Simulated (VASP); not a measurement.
# NiH (Fm-3m) in VASP: a series of runs

The runs below take NiH through single point, with PBE.

All numbers are computed with VASP 6.6.1; they aren't measurements. Logs are shortened: lines on timing, memory, paths and dates and some standing lists are left out, and cuts for length are marked.

## Step 1: Starting point

It takes space group Fm-3m (No. 225, cubic). The conventional cell has a = 3.722 Å, b = 3.722 Å, c = 3.722 Å, α = 90.00°, β = 90.00°, γ = 90.00°. Ni (site symmetry m-3m) is surrounded by 6 H at 1.86 Å. H (site symmetry m-3m) has 6 Ni at 1.86 Å as nearest neighbours.

The cell comes from a database or a generator and needn't be the stable form of this composition.

## Step 2: Single point, PBE

Contents of INCAR:

```
PREC     = Accurate       # precision mode
ENCUT    = 520            # plane-wave cutoff, eV
EDIFF    = 1E-6           # SCF threshold, eV
ISMEAR   = 0              # smearing method
SIGMA    = 0.1            # smearing width, eV
LREAL    = False          # projectors in reciprocal space
LASPH    = True           # aspherical terms in the spheres
NELM     = 60             # most SCF steps
ALGO     = Fast           # electronic algorithm
ISIF     = 2              # what is computed and relaxed
LWAVE    = False          # write WAVECAR
LCHARG   = False          # write CHGCAR
GGA      = PE             # functional
NBANDS   = 12             # bands
```

Contents of KPOINTS:

```
regular mesh
0
Gamma
  20 20 20
```

Contents of POSCAR:

```
NiH
1.0
    0.0000000000      1.8609933599      1.8609933599
    1.8609933599      0.0000000000      1.8609933599
    1.8609933599      1.8609933599      0.0000000000
Ni H
1 1
Direct
    0.0000000000      0.0000000000      0.0000000000
    0.5000000000      0.5000000000      0.5000000000
```

Potentials or basis: VASP PAW PBE potentials, release 64 (Ni, H).

Command:

```sh
cat potpaw_PBE.64/Ni/POTCAR potpaw_PBE.64/H/POTCAR > POTCAR
mpirun -np 1 vasp_std > vasp.out
```

OUTCAR:

```text
PREC = Accurate
   ENCUT = 520
   EDIFF = 1E-6
   ISMEAR = 0
   LREAL = False
   LASPH = True
   NELM = 60
   ISIF = 2
   GGA = PE

 ion  position               nearest neighbor table
   1  0.000  0.000  0.000-   2 1.86   2 1.86   2 1.86   2 1.86   2 1.86   2 1.86
   2  0.500  0.500  0.500-   1 1.86   1 1.86   1 1.86   1 1.86   1 1.86   1 1.86

  LATTYP: Found a face centered cubic cell.
 ALAT       =     3.7219867198

  Lattice vectors:

 A1 = (   0.0000000000,   1.8609933599,   1.8609933599)
 A2 = (   1.8609933599,   0.0000000000,   1.8609933599)
 A3 = (   1.8609933599,   1.8609933599,   0.0000000000)

Analysis of symmetry for initial positions (statically):
=====================================================================
 Subroutine PRICEL returns:
 Original cell was already a primitive cell.

 Routine SETGRP: Setting up the symmetry group for a
 face centered cubic supercell.

 Subroutine GETGRP returns: Found 48 space group operations
 (whereof 48 operations were pure point group operations)
 out of a pool of 48 trial point group operations.

The static configuration has the point symmetry O_h .

Analysis of symmetry for dynamics (positions and initial velocities):
=====================================================================
 Subroutine PRICEL returns:
 Original cell was already a primitive cell.

 Routine SETGRP: Setting up the symmetry group for a
 face centered cubic supercell.

 Subroutine GETGRP returns: Found 48 space group operations
 (whereof 48 operations were pure point group operations)
 out of a pool of 48 trial point group operations.

The dynamic configuration has the point symmetry O_h .

 Subroutine INISYM returns: Found 48 space group operations
 (whereof 48 operations are pure point group operations),
 and found     1 'primitive' translations

----------------------------------------------------------------------------------------

                                     Primitive cell

  volume of cell :      12.8903

  direct lattice vectors                    reciprocal lattice vectors
     0.000000000  1.860993360  1.860993360    -0.268673715  0.268673715  0.268673715
     1.860993360  0.000000000  1.860993360     0.268673715 -0.268673715  0.268673715
     1.860993360  1.860993360  0.000000000     0.268673715  0.268673715 -0.268673715

  length of vectors
     2.631842049  2.631842049  2.631842049     0.465356525  0.465356525  0.465356525

  position of ions in fractional coordinates (direct lattice)
     0.000000000  0.000000000  0.000000000
     0.500000000  0.500000000  0.500000000

  ion indices of the primitive-cell ions
   primitive index   ion index
                 1           1
                 2           2

----------------------------------------------------------------------------------------

 KPOINTS: regular mesh

Automatic generation of k-mesh.
 Grid dimensions read from file:
 generate k-points for:   20   20   20

 Generating k-lattice:

  Cartesian coordinates                     Fractional coordinates (reciprocal lattice)
    -0.013433686  0.013433686  0.013433686     0.050000000  0.000000000  0.000000000
     0.013433686 -0.013433686  0.013433686     0.000000000  0.050000000  0.000000000
     0.013433686  0.013433686 -0.013433686     0.000000000  0.000000000  0.050000000

  Length of vectors
     0.023267826  0.023267826  0.023267826

  Shift w.r.t. Gamma in fractional coordinates (k-lattice)
     0.000000000  0.000000000  0.000000000

 Subroutine IBZKPT returns following result:
 ===========================================

 Found    256 irreducible k-points:

 Following reciprocal coordinates:
            Coordinates               Weight
  0.000000  0.000000  0.000000      1.000000
  0.050000  0.000000  0.000000      8.000000
  0.100000  0.000000  0.000000      8.000000
  0.150000  0.000000  0.000000      8.000000
  0.200000  0.000000  0.000000      8.000000
  0.250000  0.000000  0.000000      8.000000
[... 16 lines left out ...]
 -0.400000  0.050000  0.000000     24.000000
 -0.350000  0.050000  0.000000     24.000000
 [... further k-points ...]
   k-points           NKPTS =    256   k-points in BZ     NKDIM =    256   number of bands    NBANDS=     12
   number of dos      NEDOS =    301   number of ions     NIONS =      2
   total plane-waves  NPLWV =   8000
   dimension x,y,z NGX =    20 NGY =   20 NGZ =   20
   dimension x,y,z NGXF=    40 NGYF=   40 NGZF=   40
   ions per type =               1   1
   NGX,Y,Z   is equivalent  to a cutoff of  12.63, 12.63, 12.63 a.u.
   NGXF,Y,Z  is equivalent  to a cutoff of  25.27, 25.27, 25.27 a.u.
 SYSTEM =  unknown system
   PREC   = accura    normal or accurate (medium, high low for compatibility)
   ISTART =      0    job   : 0-new  1-cont  2-samecut
   ICHARG =      2    charge: 1-file 2-atom 10-const
   ISPIN  =      1    spin polarized calculation?
   LNONCOLLINEAR =      F non collinear calculations
   LSORBIT =      F    spin-orbit coupling
   LASPH  =      T    aspherical Exc in radial PAW
   ENCUT  =  520.0 eV  38.22 Ry    6.18 a.u.   4.89  4.89  4.89*2*pi/ulx,y,z
   NELM   =     60;   NELMIN=  2; NELMDL= -5     # of ELM steps
   EDIFF  = 0.1E-05   stopping-criterion for ELM
   LREAL  =      F    real-space projection
[... 7 lines left out ...]
   TEBEG  =    0.0;   TEEND  =   0.0 temperature during run
   PSTRESS=    0.0 pullay stress
   NELECT =      11.0000    total number of electrons
   NUPDOWN=      -1.0000    fix difference up-down
   EMIN   =  10.00;   EMAX   =-10.00  energy-range for DOS
   EFERMI =   0.00;   METHOD = LEGACY
   ISMEAR =     0;   SIGMA  =   0.10  broadening in eV -4-tet -1-fermi 0-gaus
   EFERMI_NEDOS =   21; number of points for ismear=-14 and -15
   IALGO  =     68    algorithm
   IMIX   =      4    mixing-type and parameters
     AMIX     =   0.40;   BMIX     =  1.00
     AMIX_MAG =   1.60;   BMIX_MAG =  1.00
  volume/ion in A,a.u.               =       6.45        43.49
  Fermi-wavevector in a.u.,A,eV,Ry     =   1.552807  2.934380 32.806512  2.411211
  Thomas-Fermi vector in A             =   2.657129
   LORBIT       =      0    0 simple, 1 ext, 2 COOP (PROOUT), +10 PAW based schemes
   GGA     = PE    functional components
   LHFCALC =     F    Hartree Fock is set to
   AEXX    =    0.0000 exact exchange contribution
   IVDW    =     0    specifies the selected vdW correction
   LEPSILON=     F    determine dielectric tensor
   LRPA    =     F    only Hartree local field effects (RPA)
 non-spin polarized calculation
 RMM-DIIS sequential band-by-band and
 Gauss-broadening in eV      SIGMA  =   0.10
  energy-cutoff  :      520.00
  volume of cell :       12.89
 maximum number of plane-waves:       360
   NGX =  9   NGY =  9   NGZ =  9

 number of electron      11.0000009 magnetization

 Free energy of the ion-electron system (eV)
  ---------------------------------------------------
  ext. energy  EPLUGINS =         0.00000000
  ---------------------------------------------------
  free energy    TOTEN  =        -8.94473820 eV

  energy without entropy =       -8.94136177  energy(sigma->0) =       -8.94304999

 E-fermi :   9.0488     XC(G=0): -13.1169

 val. band max:        9.0342193245   @ k =  -0.3000   0.2000   0.0500
 cond. band min:       9.0805806149   @ k =   0.4500   0.3000   0.0000
 fundamental gap:      0.0463612904
 Fermi energy:         9.0487871245

 k-point     1 :       0.0000    0.0000    0.0000
  band No.  band energies     occupation
      1      -3.1341      2.00000
      2       7.0792      2.00000
      3       7.0792      2.00000
      4       7.0792      2.00000
      5       7.8912      2.00000
      6       7.8912      2.00000
      7      23.5281      0.00000
      8      29.9995      0.00000
      9      29.9995      0.00000
     10      29.9995      0.00000
     11      30.0793      0.00000
     12      34.9918      0.00000

 k-point     2 :       0.0500    0.0000    0.0000
  band No.  band energies     occupation
      1      -3.0534      2.00000
      2       7.0533      2.00000
      3       7.0978      2.00000
      4       7.0978      2.00000
      5       7.8798      2.00000
      6       7.8798      2.00000
      7      23.1033      0.00000
      8      29.3690      0.00000
      9      29.9253      0.00000
     10      29.9253      0.00000
     11      30.3304      0.00000
     12      35.1670      0.00000

 k-point     3 :       0.1000    0.0000    0.0000
  band No.  band energies     occupation
      1      -2.8124      2.00000
      2       6.9767      2.00000
      3       7.1460      2.00000
      4       7.1460      2.00000
      5       7.8535      2.00000
      6       7.8535      2.00000
      7      22.0072      0.00000
      8      28.0784      0.00000
      9      29.7401      0.00000
     10      29.7401      0.00000
     11      31.0748      0.00000
     12      35.5969      0.00000
[... 286 lines left out ...]
 k-point    23 :      -0.4000    0.0500    0.0000
  band No.  band energies     occupation
      1       1.7280      2.00000
      2       5.0849      2.00000
      3       6.8924      2.00000
      4       6.9173      2.00000
      5       8.4348      2.00000
      6       8.5768      2.00000
      7      13.3368      0.00000
      8      21.7685      0.00000
      9      27.7982      0.00000
     10      29.6978      0.00000
     11      31.1436      0.00000
     12      32.6479      0.00000

 k-point    24 :      -0.3500    0.0500    0.0000
  band No.  band energies     occupation
      1       0.8260      2.00000
      2       5.6125      2.00000
      3       6.9483      2.00000
      4       6.9818      2.00000
      5       8.2839      2.00000
      6       8.4723      2.00000
      7      14.2312      0.00000
      8      22.2311      0.00000
      9      27.6951      0.00000
     10      30.5373      0.00000
     11      31.0162      0.00000
     12      33.2479      0.00000

 [... further k-points ...]
[... 5 lines left out ...]
  --------------------------------------------------------------------------------------
  -------------------------------------------------------------------------------------
  Total       -0.0691669     -0.0691669     -0.0691669      0.0000000      0.0000000     -0.0000000
  in kB       -8.5969524     -8.5969524     -8.5969524      0.0000000      0.0000000     -0.0000000
  external PRESSURE =      -8.5969524 kB  Pullay stress =       0.0000000 kB

 VOLUME and BASIS-vectors are now :
 -----------------------------------------------------------------------------
  energy-cutoff  :      520.00
  volume of cell :       12.89
      direct lattice vectors                 reciprocal lattice vectors
     0.000000000  1.860993360  1.860993360    -0.268673715  0.268673715  0.268673715
     1.860993360  0.000000000  1.860993360     0.268673715 -0.268673715  0.268673715
     1.860993360  1.860993360  0.000000000     0.268673715  0.268673715 -0.268673715

 POSITION                                       TOTAL-FORCE (eV/Angst)
 -----------------------------------------------------------------------------------
      0.00000      0.00000      0.00000        -0.000000      0.000000     -0.000000
      1.86099      1.86099      1.86099         0.000000     -0.000000      0.000000
 -----------------------------------------------------------------------------------
    total drift:                               -0.000000     -0.000000     -0.000000

  FREE ENERGIE OF THE ION-ELECTRON SYSTEM (eV)
  ---------------------------------------------------
  free  energy   TOTEN  =        -8.9447382028 eV

  energy  without entropy=       -8.9413617689  energy(sigma->0) =       -8.94304999
```

Wall time 22 s (1 thread of AMD EPYC 9R45 (Zen 5), shared host); peak memory 0.12 GiB.

Results:

| Property | Result |
| --- | --- |
| Free energy | -8.9447 eV |
| Pressure | -0.9 GPa |
| Band gap on the k mesh | none (metal or under the smearing width) |

Levels at points of the mesh, in eV from the Fermi level:
```tsv
k point	band 2	band 3	band 4	band 5	band 6	band 7	band 8	band 9	band 10	band 11
(0.00, 0.00, 0.00)	-1.97	-1.97	-1.97	-1.16	-1.16	14.48	20.95	20.95	20.95	21.03
(0.50, 0.00, 0.00)	-4.74	-2.20	-2.20	-0.47	-0.47	3.67	12.60	20.40	20.40	21.71
(0.50, 0.50, 0.00)	-3.54	-0.55	-0.26	-0.26	0.45	3.61	10.83	10.83	13.83	16.74
```

## Step 3: Single point, PBE, collinear spin, typed start

This run uses another cell than the first one, of 6.22 Å³/atom, 0.964 times its volume.

Contents of INCAR:

```
PREC     = Accurate       # precision mode
ENCUT    = 520            # plane-wave cutoff, eV
EDIFF    = 1E-7           # SCF threshold, eV
ISMEAR   = 0              # smearing method
SIGMA    = 0.1            # smearing width, eV
LREAL    = F              # projectors in reciprocal space
LASPH    = T              # aspherical terms in the spheres
NELM     = 150            # most SCF steps
ALGO     = Normal         # electronic algorithm
ISIF     = 2              # what is computed and relaxed
LWAVE    = F              # write WAVECAR
LCHARG   = F              # write CHGCAR
ISPIN    = 2              # spin polarisation
MAGMOM   = 2 0            # initial moments
LORBIT   = 11             # projections on sites
LMAXMIX  = 4              # l up to which the mixer works
GGA      = PE             # functional
NBANDS   = 16             # bands
```

Contents of KPOINTS:

```
Automatic mesh
0
Gamma
  8 8 8
```

Contents of POSCAR:

```
NiH
1.0
    0.0000000000      1.8386712457      1.8386712457
    1.8386712457      0.0000000000      1.8386712457
    1.8386712457      1.8386712457      0.0000000000
Ni H
1 1
Direct
    0.0000000000      0.0000000000      0.0000000000
    0.5000000000      0.5000000000      0.5000000000
```

Potentials or basis: VASP PAW PBE potentials, release 64 (Ni, H).

Command:

```sh
cat potpaw_PBE.64/Ni/POTCAR potpaw_PBE.64/H/POTCAR > POTCAR
mpirun -np 1 vasp_std > vasp.out
```

It took 8.4 s on 1 thread of AMD EPYC 9R45 (Zen 5), shared host; peak memory 0.1 GiB.

It converged, with:

* Free energy: -8.9316 eV
* Pressure: 8.1 GPa
* Band gap on the k mesh: none (metal or under the smearing width)
* Net moment: 0.00 μB per cell
* Valence electrons inside the program's atomic spheres: Ni 9.46; H 0.54

Levels at points of the mesh, in eV from the Fermi level:
Spin up:
```csv
k point,band 4,band 5,band 6,band 7,band 8,band 9
"(0.00, 0.00, 0.00)",-2.16,-1.29,-1.29,14.82,21.19,21.29
"(0.50, 0.00, 0.00)",-2.40,-0.57,-0.57,3.76,12.75,20.82
"(0.50, 0.50, 0.00)",-0.35,-0.35,0.30,3.70,10.96,10.96
```
Spin down:
| k point | band 3 | band 4 | band 5 | band 6 | band 7 | band 8 | band 9 | band 10 |
| --- | --- | --- | --- | --- | --- | --- | --- | --- |
| (0.00, 0.00, 0.00) | -2.16 | -2.16 | -1.29 | -1.29 | 14.82 | 21.19 | 21.29 | 21.29 |
| (0.50, 0.00, 0.00) | -2.40 | -2.40 | -0.57 | -0.57 | 3.76 | 12.75 | 20.82 | 20.82 |
| (0.50, 0.50, 0.00) | -0.65 | -0.35 | -0.35 | 0.30 | 3.70 | 10.96 | 10.96 | 14.28 |

Caveat: the k mesh is coarse (spacing up to 0.37 Å⁻¹), so the values aren't converged; the starting moments collapsed, and a magnetic state may lie lower.

(Continued in part 2 of 2.)
